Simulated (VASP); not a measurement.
# Ti2C (R-3m) in VASP: a series of runs

One crystal, Ti2C, is run at these levels: LDA; tasks: single point.

Program: VASP 6.6.1. These are calculated values, not measurements. Logs are shortened: lines on timing, memory, paths and dates and some standing lists are left out, and cuts for length are marked.

**1. Starting point**

The structure is trigonal, space group R-3m (No. 166). Conventional cell: a = 3.081 Å, b = 3.081 Å, c = 14.441 Å, α = 90.00°, β = 90.00°, γ = 120.00°. Ti (site symmetry 3m) has 3 C at 2.11 Å as nearest neighbours. C (site symmetry -3m) is surrounded by 6 Ti at 2.11 Å.

The cell comes from a database or a generator and needn't be the stable form of this composition.

**2. Single point, LDA**

Contents of INCAR:

```
PREC = Accurate ; ENCUT = 460
EDIFF = 1E-5 ; ISMEAR = 0
SIGMA = 0.05 ; LREAL = False
LASPH = True ; NELM = 100
ALGO = Normal ; ISIF = 2
LWAVE = False ; LCHARG = False
GGA = CA ; ADDGRID = False
```

Contents of KPOINTS:

```
regular mesh
0
Gamma
  4 4 4
```

Contents of POSCAR:

```
Ti2C
1.0
    1.5406981810      0.8895225095      4.8137698526
   -1.5406981810      0.8895225095      4.8137698526
    0.0000000000     -1.7790450191      4.8137698526
Ti C
2 1
Direct
    0.7450900000      0.7988020000      0.7202090000
    0.2271710000      0.2861310000      0.2134460000
    0.5076900000      0.5134780000      0.4918170000
```

Potentials or basis: VASP PAW LDA potentials, release 64 (Ti_sv, C).

Started as:

```
> cat potpaw_LDA.64/Ti_sv/POTCAR potpaw_LDA.64/C/POTCAR > POTCAR
> mpirun -np 1 vasp_std > vasp.out
```

OUTCAR:

```text
PREC = Accurate
   ENCUT = 460
   EDIFF = 1E-5
   ISMEAR = 0
   LREAL = False
   LASPH = True
   NELM = 100
   ISIF = 2
   GGA = CA

 Found     36 irreducible k-points:

 Following reciprocal coordinates:
            Coordinates               Weight
  0.000000  0.000000  0.000000      1.000000
  0.250000  0.000000 -0.000000      2.000000
  0.000000  0.250000 -0.000000      2.000000
 -0.000000 -0.000000  0.250000      2.000000
  0.500000  0.000000 -0.000000      1.000000
  0.000000  0.500000 -0.000000      1.000000
   k-points           NKPTS =     36   k-points in BZ     NKDIM =     36   number of bands    NBANDS=     18
   number of dos      NEDOS =    301   number of ions     NIONS =      3
   total plane-waves  NPLWV =  46656
   dimension x,y,z NGX =    36 NGY =   36 NGZ =   36
   dimension x,y,z NGXF=    72 NGYF=   72 NGZF=   72
   ions per type =               2   1
   NGX,Y,Z   is equivalent  to a cutoff of  11.66, 11.66, 11.66 a.u.
   NGXF,Y,Z  is equivalent  to a cutoff of  23.32, 23.32, 23.32 a.u.
 SYSTEM =  unknown system
   PREC   = accura    normal or accurate (medium, high low for compatibility)
   ISTART =      0    job   : 0-new  1-cont  2-samecut
   ICHARG =      2    charge: 1-file 2-atom 10-const
   ISPIN  =      1    spin polarized calculation?
   LNONCOLLINEAR =      F non collinear calculations
   LSORBIT =      F    spin-orbit coupling
   LASPH  =      T    aspherical Exc in radial PAW
   ENCUT  =  460.0 eV  33.81 Ry    5.81 a.u.   8.97  8.97  8.97*2*pi/ulx,y,z
   NELM   =    100;   NELMIN=  2; NELMDL= -5     # of ELM steps
   EDIFF  = 0.1E-04   stopping-criterion for ELM
   LREAL  =      F    real-space projection
   EDIFFG = 0.1E-03   stopping-criterion for IOM
   NSW    =      0    number of steps for IOM
   IBRION =     -1    ionic relax: 0-MD 1-quasi-New 2-CG
   NFREE  =      0    steps in history (QN), initial steepest desc. (CG)
   ISIF   =      2    stress and relaxation
   ISYM   =      2    0-nonsym 1-usesym 2-fastsym
   POTIM  = 0.5000    time-step for ionic-motion
   TEBEG  =    0.0;   TEEND  =   0.0 temperature during run
   PSTRESS=    0.0 pullay stress
   NELECT =      28.0000    total number of electrons
   NUPDOWN=      -1.0000    fix difference up-down
   EMIN   =  10.00;   EMAX   =-10.00  energy-range for DOS
   EFERMI =   0.00;   METHOD = LEGACY
   ISMEAR =     0;   SIGMA  =   0.05  broadening in eV -4-tet -1-fermi 0-gaus
   EFERMI_NEDOS =   21; number of points for ismear=-14 and -15
   IALGO  =     38    algorithm
   IMIX   =      4    mixing-type and parameters
     AMIX     =   0.40;   BMIX     =  1.00
     AMIX_MAG =   1.60;   BMIX_MAG =  1.00
  volume/ion in A,a.u.               =      13.19        89.04
  Fermi-wavevector in a.u.,A,eV,Ry     =   1.458670  2.756487 28.949376  2.127719
  Thomas-Fermi vector in A             =   2.575328
   LORBIT       =      0    0 simple, 1 ext, 2 COOP (PROOUT), +10 PAW based schemes
   GGA     = CA    functional components
   LHFCALC =     F    Hartree Fock is set to
   AEXX    =    0.0000 exact exchange contribution
   IVDW    =     0    specifies the selected vdW correction
   LEPSILON=     F    determine dielectric tensor
   LRPA    =     F    only Hartree local field effects (RPA)
 non-spin polarized calculation
 Gauss-broadening in eV      SIGMA  =   0.05
  energy-cutoff  :      460.00
  volume of cell :       39.58
 maximum number of plane-waves:       922
   NGX = 17   NGY = 17   NGZ = 17

 number of electron      28.0000000 magnetization

 Free energy of the ion-electron system (eV)
  ---------------------------------------------------
  ext. energy  EPLUGINS =         0.00000000
  ---------------------------------------------------
  free energy    TOTEN  =       -29.17115801 eV

  energy without entropy =      -29.16849570  energy(sigma->0) =      -29.16982686

 E-fermi :   8.1741     XC(G=0): -12.0747

 val. band max:        8.1685702489   @ k =   0.2500   0.0000  -0.2500
 cond. band min:       8.2268948838   @ k =   0.5000   0.0000  -0.0000
 fundamental gap:      0.0583246349
 Fermi energy:         8.1741136071

 k-point     1 :       0.0000    0.0000    0.0000
  band No.  band energies     occupation
      1     -47.8842      2.00000
      2     -47.7382      2.00000
      3     -24.8843      2.00000
      4     -24.3134      2.00000
      5     -24.3001      2.00000
      6     -24.2747      2.00000
[... 10 lines left out ...]
     17      10.0337      0.00000
     18      10.0581      0.00000

 k-point     2 :       0.2500    0.0000   -0.0000
  band No.  band energies     occupation
      1     -47.8498      2.00000
      2     -47.7262      2.00000
      3     -24.7908      2.00000
      4     -24.4888      2.00000
      5     -24.3834      2.00000
      6     -24.3512      2.00000
[... 10 lines left out ...]
     17       9.6350      0.00000
     18      10.4037      0.00000

 k-point     3 :       0.0000    0.2500   -0.0000
  band No.  band energies     occupation
      1     -47.8495      2.00000
      2     -47.7266      2.00000
      3     -24.7900      2.00000
      4     -24.4985      2.00000
      5     -24.3673      2.00000
      6     -24.3465      2.00000
[... 10 lines left out ...]
     17       9.6761      0.00000
     18      10.4406      0.00000

 k-point     4 :      -0.0000   -0.0000    0.2500
  band No.  band energies     occupation
      1     -47.8496      2.00000
      2     -47.7265      2.00000
      3     -24.7910      2.00000
      4     -24.4922      2.00000
      5     -24.3844      2.00000
      6     -24.3485      2.00000
[... 10 lines left out ...]
     17       9.6349      0.00000
     18      10.4156      0.00000

 k-point     5 :       0.5000    0.0000   -0.0000
  band No.  band energies     occupation
      1     -47.8123      2.00000
      2     -47.7169      2.00000
      3     -24.7037      2.00000
      4     -24.6540      2.00000
      5     -24.4971      2.00000
      6     -24.4141      2.00000
[... 10 lines left out ...]
     17      10.8729      0.00000
     18      10.9359      0.00000

 k-point     6 :       0.0000    0.5000   -0.0000
  band No.  band energies     occupation
      1     -47.8116      2.00000
      2     -47.7179      2.00000
      3     -24.6982      2.00000
      4     -24.6625      2.00000
      5     -24.4846      2.00000
      6     -24.4157      2.00000
[... 10 lines left out ...]
     17      10.9277      0.00000
     18      10.9665      0.00000

 [... further k-points ...]

------------------------ aborting loop because EDIFF is reached ----------------------------------------

  FORCE on cell =-STRESS in cart. coord.  units (eV):
  Direction    XX          YY          ZZ          XY          YZ          ZX
  --------------------------------------------------------------------------------------
  -------------------------------------------------------------------------------------
  Total       -1.6548132     -1.5434997     -1.3989040      0.2201113      0.1180979      0.1537423
  in kB      -66.9805142    -62.4749686    -56.6222865      8.9092631      4.7801521      6.2229019
  external PRESSURE =     -62.0259231 kB  Pullay stress =       0.0000000 kB

 VOLUME and BASIS-vectors are now :
 -----------------------------------------------------------------------------
  energy-cutoff  :      460.00
  volume of cell :       39.58
      direct lattice vectors                 reciprocal lattice vectors
     1.540698181  0.889522510  4.813769853     0.324528195  0.187366441  0.069245798
    -1.540698181  0.889522510  4.813769853    -0.324528195  0.187366441  0.069245798
     0.000000000 -1.779045019  4.813769853     0.000000000 -0.374732882  0.069245798

 POSITION                                       TOTAL-FORCE (eV/Angst)
 -----------------------------------------------------------------------------------
     -0.08275      0.09204     10.89886         0.508977     -0.439709      0.255500
     -0.09084      0.07686      3.49840         0.735501     -0.324472      0.823467
     -0.00892      0.03339      7.28316        -1.244478      0.764181     -1.078967
 -----------------------------------------------------------------------------------
    total drift:                               -0.000096      0.000057      0.000306

  FREE ENERGIE OF THE ION-ELECTRON SYSTEM (eV)
  ---------------------------------------------------
  free  energy   TOTEN  =       -29.1711580144 eV

  energy  without entropy=      -29.1684957010  energy(sigma->0) =      -29.16982686
```

It took 34 s on 1 thread of AMD EPYC 9R14 (Zen 4), shared host; peak memory 0.14 GiB.

The run converged, but some of its settings lie outside the range that counts as converged, so its numbers aren't taken as properties of the crystal.

Results:

| Quantity | Value |
| --- | --- |
| Free energy | -29.1712 eV |
| Pressure | -6.2 GPa |
| Largest force | 1.816 eV/Å |
| Band gap on the k mesh | none (metal or under the smearing width) |

Caveat: the k mesh is coarse (spacing up to 0.60 Å⁻¹), so the values aren't converged; the cutoff is under 1.25 times the usual one of these potentials, so pressure, stress and relaxed cells hold a basis-set (Pulay) error.

**3. Single point, LDA**

Contents of INCAR:

```
PREC = Accurate ; ENCUT = 460
EDIFF = 1E-6 ; ISMEAR = 0
SIGMA = 0.05 ; LREAL = False
LASPH = True ; NELM = 100
ALGO = Normal ; ISIF = 2
LWAVE = False ; LCHARG = False
GGA = CA ; ADDGRID = True
```

KPOINTS is that of step 2.

Contents of POSCAR:

```
Ti2C
1.0
    1.5406981810      0.8895225095      4.8137698526
   -1.5406981810      0.8895225095      4.8137698526
    0.0000000000     -1.7790450191      4.8137698526
Ti C
2 1
Direct
    0.7545021700      0.7545021700      0.7545021700
    0.2454978300      0.2454978300      0.2454978300
    0.5000000000      0.5000000000      0.5000000000
```

Potentials or basis: VASP PAW LDA potentials, release 64 (Ti_sv, C).

Started as:

```
> cat potpaw_LDA.64/Ti_sv/POTCAR potpaw_LDA.64/C/POTCAR > POTCAR
> mpirun -np 1 vasp_std > vasp.out
```

OUTCAR:

```text
PREC = Accurate
   ENCUT = 460
   EDIFF = 1E-6
   ISMEAR = 0
   LREAL = False
   LASPH = True
   NELM = 100
   ISIF = 2
   GGA = CA

 Found     13 irreducible k-points:

 Following reciprocal coordinates:
            Coordinates               Weight
  0.000000  0.000000  0.000000      1.000000
  0.250000  0.000000 -0.000000      6.000000
  0.500000  0.000000 -0.000000      3.000000
  0.250000  0.250000 -0.000000      6.000000
  0.500000  0.250000 -0.000000     12.000000
 -0.250000  0.250000  0.000000      6.000000
   k-points           NKPTS =     13   k-points in BZ     NKDIM =     13   number of bands    NBANDS=     18
   number of dos      NEDOS =    301   number of ions     NIONS =      3
   total plane-waves  NPLWV =  46656
   dimension x,y,z NGX =    36 NGY =   36 NGZ =   36
   dimension x,y,z NGXF=    72 NGYF=   72 NGZF=   72
   ions per type =               2   1
   NGX,Y,Z   is equivalent  to a cutoff of  11.66, 11.66, 11.66 a.u.
   NGXF,Y,Z  is equivalent  to a cutoff of  23.32, 23.32, 23.32 a.u.
 SYSTEM =  unknown system
   PREC   = accura    normal or accurate (medium, high low for compatibility)
   ISTART =      0    job   : 0-new  1-cont  2-samecut
   ICHARG =      2    charge: 1-file 2-atom 10-const
   ISPIN  =      1    spin polarized calculation?
   LNONCOLLINEAR =      F non collinear calculations
   LSORBIT =      F    spin-orbit coupling
   LASPH  =      T    aspherical Exc in radial PAW
   ENCUT  =  460.0 eV  33.81 Ry    5.81 a.u.   8.97  8.97  8.97*2*pi/ulx,y,z
   NELM   =    100;   NELMIN=  2; NELMDL= -5     # of ELM steps
   EDIFF  = 0.1E-05   stopping-criterion for ELM
   LREAL  =      F    real-space projection
   EDIFFG = 0.1E-04   stopping-criterion for IOM
   NSW    =      0    number of steps for IOM
   IBRION =     -1    ionic relax: 0-MD 1-quasi-New 2-CG
   NFREE  =      0    steps in history (QN), initial steepest desc. (CG)
   ISIF   =      2    stress and relaxation
   ISYM   =      2    0-nonsym 1-usesym 2-fastsym
   POTIM  = 0.5000    time-step for ionic-motion
   TEBEG  =    0.0;   TEEND  =   0.0 temperature during run
   PSTRESS=    0.0 pullay stress
   NELECT =      28.0000    total number of electrons
   NUPDOWN=      -1.0000    fix difference up-down
   EMIN   =  10.00;   EMAX   =-10.00  energy-range for DOS
   EFERMI =   0.00;   METHOD = LEGACY
   ISMEAR =     0;   SIGMA  =   0.05  broadening in eV -4-tet -1-fermi 0-gaus
   EFERMI_NEDOS =   21; number of points for ismear=-14 and -15
   IALGO  =     38    algorithm
   IMIX   =      4    mixing-type and parameters
     AMIX     =   0.40;   BMIX     =  1.00
     AMIX_MAG =   1.60;   BMIX_MAG =  1.00
  volume/ion in A,a.u.               =      13.19        89.04
  Fermi-wavevector in a.u.,A,eV,Ry     =   1.458670  2.756487 28.949376  2.127719
  Thomas-Fermi vector in A             =   2.575328
   LORBIT       =      0    0 simple, 1 ext, 2 COOP (PROOUT), +10 PAW based schemes
   GGA     = CA    functional components
   LHFCALC =     F    Hartree Fock is set to
   AEXX    =    0.0000 exact exchange contribution
   IVDW    =     0    specifies the selected vdW correction
   LEPSILON=     F    determine dielectric tensor
   LRPA    =     F    only Hartree local field effects (RPA)
 non-spin polarized calculation
 Gauss-broadening in eV      SIGMA  =   0.05
  energy-cutoff  :      460.00
  volume of cell :       39.58
 maximum number of plane-waves:       922
   NGX = 17   NGY = 17   NGZ = 17

 number of electron      28.0000001 magnetization

 Free energy of the ion-electron system (eV)
  ---------------------------------------------------
  ext. energy  EPLUGINS =         0.00000000
  ---------------------------------------------------
  free energy    TOTEN  =       -29.28048277 eV

  energy without entropy =      -29.27591612  energy(sigma->0) =      -29.27819945

 E-fermi :   8.2386     XC(G=0): -12.0974

 val. band max:        8.2381282735   @ k =  -0.2500   0.2500   0.0000
 cond. band min:       8.2743407198   @ k =   0.5000   0.0000  -0.0000
 fundamental gap:      0.0362124464
 Fermi energy:         8.2385737140

 k-point     1 :       0.0000    0.0000    0.0000
  band No.  band energies     occupation
      1     -47.8795      2.00000
      2     -47.7730      2.00000
      3     -24.8728      2.00000
      4     -24.3057      2.00000
      5     -24.3057      2.00000
      6     -24.2944      2.00000
[... 10 lines left out ...]
     17      10.0727      0.00000
     18      10.0727      0.00000

 k-point     2 :       0.2500    0.0000   -0.0000
  band No.  band energies     occupation
      1     -47.8415      2.00000
      2     -47.7651      2.00000
      3     -24.7737      2.00000
      4     -24.4830      2.00000
      5     -24.4005      2.00000
      6     -24.3465      2.00000
[... 10 lines left out ...]
     17       9.6495      0.00000
     18      10.4408      0.00000

 k-point     3 :       0.5000    0.0000   -0.0000
  band No.  band energies     occupation
      1     -47.7881      2.00000
      2     -47.7722      2.00000
      3     -24.6762      2.00000
      4     -24.6376      2.00000
      5     -24.5062      2.00000
      6     -24.4666      2.00000
[... 10 lines left out ...]
     17      10.8152      0.00000
     18      10.9936      0.00000

 k-point     4 :       0.2500    0.2500   -0.0000
  band No.  band energies     occupation
      1     -47.8397      2.00000
      2     -47.7668      2.00000
      3     -24.7788      2.00000
      4     -24.5167      2.00000
      5     -24.3919      2.00000
      6     -24.3683      2.00000
[... 10 lines left out ...]
     17      10.0220      0.00000
     18      10.1935      0.00000

 k-point     5 :       0.5000    0.2500   -0.0000
  band No.  band energies     occupation
      1     -47.7939      2.00000
      2     -47.7664      2.00000
      3     -24.7003      2.00000
      4     -24.6365      2.00000
      5     -24.5331      2.00000
      6     -24.4034      2.00000
[... 10 lines left out ...]
     17      10.6185      0.00000
     18      10.9883      0.00000

 k-point     6 :      -0.2500    0.2500    0.0000
  band No.  band energies     occupation
      1     -47.7979      2.00000
      2     -47.7624      2.00000
      3     -24.6814      2.00000
      4     -24.5783      2.00000
      5     -24.5624      2.00000
      6     -24.4497      2.00000
[... 10 lines left out ...]
     17      10.1903      0.00000
     18      11.0743      0.00000

 [... further k-points ...]

------------------------ aborting loop because EDIFF is reached ----------------------------------------

  FORCE on cell =-STRESS in cart. coord.  units (eV):
  Direction    XX          YY          ZZ          XY          YZ          ZX
  --------------------------------------------------------------------------------------
  -------------------------------------------------------------------------------------
  Total       -2.2850785     -2.2850785     -2.3619763      0.0000000      0.0000000     -0.0000000
  in kB      -92.4912455    -92.4912455    -95.6037738      0.0000000      0.0000000     -0.0000000
  external PRESSURE =     -93.5287549 kB  Pullay stress =       0.0000000 kB

 VOLUME and BASIS-vectors are now :
 -----------------------------------------------------------------------------
  energy-cutoff  :      460.00
  volume of cell :       39.58
      direct lattice vectors                 reciprocal lattice vectors
     1.540698181  0.889522510  4.813769853     0.324528195  0.187366441  0.069245798
    -1.540698181  0.889522510  4.813769853    -0.324528195  0.187366441  0.069245798
     0.000000000 -1.779045019  4.813769853     0.000000000 -0.374732882  0.069245798

 POSITION                                       TOTAL-FORCE (eV/Angst)
 -----------------------------------------------------------------------------------
      0.00000     -0.00000     10.89600         0.000000     -0.000000      0.323004
      0.00000     -0.00000      3.54531         0.000000      0.000000     -0.323004
      0.00000     -0.00000      7.22065         0.000000     -0.000000      0.000000
 -----------------------------------------------------------------------------------
    total drift:                               -0.000000      0.000000     -0.000000

  FREE ENERGIE OF THE ION-ELECTRON SYSTEM (eV)
  ---------------------------------------------------
  free  energy   TOTEN  =       -29.2804827658 eV

  energy  without entropy=      -29.2759161250  energy(sigma->0) =      -29.27819945
```

Run time: 22 s. Hardware: 1 thread of AMD EPYC 9R14 (Zen 4), shared host; peak memory 0.28 GiB.

The run converged, but some of its settings lie outside the range that counts as converged, so its numbers aren't taken as properties of the crystal.

Results:

| Item | Value |
| --- | --- |
| Free energy | -29.2805 eV |
| Pressure | -9.4 GPa |
| Largest force | 0.323 eV/Å |
| Band gap on the k mesh | none (metal or under the smearing width) |

Caveat: the k mesh is coarse (spacing up to 0.60 Å⁻¹), so the values aren't converged; the cutoff is under 1.25 times the usual one of these potentials, so pressure, stress and relaxed cells hold a basis-set (Pulay) error.

**4. Single point, LDA**

INCAR is that of step 3.

KPOINTS is that of step 3.

Contents of POSCAR:

```
Ti2C
1.0
    1.5406981810      0.8895225095      4.8137698526
   -1.5406981810      0.8895225095      4.8137698526
    0.0000000000     -1.7790450191      4.8137698526
Ti C
2 1
Direct
    0.7450900000      0.7988020000      0.7202090000
    0.2271710000      0.2861310000      0.2134460000
    0.5076900000      0.5134780000      0.4918170000
```

Started as:

```
> cat potpaw_LDA.64/Ti_sv/POTCAR potpaw_LDA.64/C/POTCAR > POTCAR
> mpirun -np 1 vasp_std > vasp.out
```

Run time: 44 s. Hardware: 1 thread of AMD EPYC 9R14 (Zen 4), shared host; peak memory 0.27 GiB.

The run converged, but some of its settings lie outside the range that counts as converged, so its numbers aren't taken as properties of the crystal.

What came out:

```
Free energy            : -29.1712 eV
Pressure               : -6.0 GPa
Largest force          : 1.816 eV/Å
Band gap on the k mesh : none (metal or under the smearing width)
```

Caveat: the k mesh is coarse (spacing up to 0.60 Å⁻¹), so the values aren't converged; the cutoff is under 1.25 times the usual one of these potentials, so pressure, stress and relaxed cells hold a basis-set (Pulay) error.

**5. For comparison**

An earlier run on the cell as given: functional PBE; potentials or basis VASP PAW PBE potentials, release 64 (Ti_sv, C); cutoff 520 eV; k mesh 10 × 10 × 10; occupations fermi-dirac, width 0.05 eV; no spin polarisation.

- Pressure: 0.7 GPa
- Largest force: 0.043 eV/Å
- Band gap on the k mesh: none (metal or under the smearing width)
